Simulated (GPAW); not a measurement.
Runs of GPAW 26.7.0 on GaAs. Symmetry: P6_3mc, No. 186, hexagonal system. Conventional cell: a = 3.994 Å, b = 3.994 Å, c = 6.586 Å, α = 90.00°, β = 90.00°, γ = 120.00°. As (site symmetry 3m) has 4 Ga at 2.45 to 2.46 Å as nearest neighbours. Around Ga (site symmetry 3m) lie 4 As at 2.45 to 2.46 Å. Measurements of this composition are mostly on another form, of space group No. 216.

| task | level | potentials or basis | spin | cell | eigensolver | band path | band points | spin axis theta (degrees) | spin axis phi (degrees) | gap on the mesh (eV) | pressure (GPa) | relaxed volume (Å³/atom) | largest force (eV/Å) |
| --- | --- | --- | --- | --- | --- | --- | --- | --- | --- | --- | --- | --- | --- |
| band structure | revTPSS | GPAW PAW data sets (gpaw-data 1.2.1), pw | SOC, no magnetisation | as given | davidson | GMKGALHA,LM,KH | 80 | 90 | 0 | (a) | 1.4 | - | (b) |
| band structure | LDA | the program's PAW data sets (release 1.2.1) made for this functional, pw | SOC, no magnetisation | as given | - | GMKGALHA,LM,KH | 60 | 90 | 45 | 0.19 | -1.4 | - | 0.01 |
| relaxation of cell and atoms | OLYP | PAW data sets generated in the run's folder for this functional, pw | off | relaxed | davidson | - | - | - | - | 0.27 | 0.0 | 24.44 | 0.01 |
| relaxation of cell and atoms | BP86 | PAW data sets generated in the run's folder for this functional, pw | off | relaxed | - | - | - | - | - | none | -0.3 | 24.25 | - |

Alike in all rows: k mesh 6 × 6 × 3; cutoff (eV) 600; smearing fermi-dirac 0.05 eV.

**Question.** Fill in the values left out.

**Answer.** (a) 0.60; (b) 0.02.

Caveats: spin-orbit coupling was added after a scalar SCF, so levels and gaps hold it while energy, forces, pressure and moments don't (some runs); this program's spin-orbit splittings come out too wide for heavy elements (some runs); the real-space grid changes only in steps as the cell moves (some runs); the PAW data sets were made with another functional, which shifts forces and pressure a little (some runs); this crystal is a semiconductor, whose small gap the functional closes, so the metal is an error of the method (some runs).

A k mesh can miss the band edges, and rows without SOC leave out spin-orbit coupling on As, Ga.

A gap of «none» marks a metal or a gap under the smearing width.

Wall-clock times with 4 atoms in the input: LDA band structure, 23 s; OLYP cell relaxation, 36 s; BP86 cell relaxation, 82 s; revTPSS band structure, 85 s. They ran on one thread of AMD EPYC 9B45 (Zen 5). This isn't a like-for-like benchmark. The hosts were shared with other jobs.
